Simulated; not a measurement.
## Structure optimisation: thallium, hcp

Computed with an electronic-structure code, DFT, r2SCAN, plane waves (500 eV) with PAW, scalar-relativistic. The PAW files were generated under PBE, with cores re-solved for the functional.

k-point mesh 11×11×6, Fermi-Dirac smearing 0.1 eV, no spin polarisation. Cell and atoms relax.

Starting structure:

```yaml
crystal:
  lattice:
    - [3.4380020186, 0.0, 0.0]
    - [-1.7190010093, 2.9773970864, 0.0]
    - [0.0, 0.0, 5.478]
  atoms:
    - { symbol: Tl, position: [0.3333333333, 0.6666666667, 0.25] }
    - { symbol: Tl, position: [0.6666666667, 0.3333333333, 0.75] }
hamiltonian:
  xc: r2scan
  pseudopotentials:
    kind: paw
    paw:
      Tl: "pseudopotentials/Tl.paw"
basis:
  ecutwfc: 500
  fft_grid_basis: typed
kpoints:
  mp_grid: { grid: [11, 11, 6], shift: [0, 0, 0] }
magnetization:
  spin_polarized: false
scf:
  occupations: { method: fermi_dirac, width: 0.1 }
relax:
  max_steps: 60
  f_tol: 0.01
  cell: {}
```

Problem. What cell does the relaxation end in?

Solution. P6_3/mmc with a = 3.539 Å, c = 5.562 Å (c/a = 1.572); 30.17 Å³ per atom against 28.04 at the start (7.6 %).

Problem. How much energy does the relaxation gain?

Solution. 16.9 meV per atom.

Time and hardware: the r2SCAN relaxation behind this (2 atoms in its input) took 69 s of wall time on one thread (processor not recorded). The program was a development build.
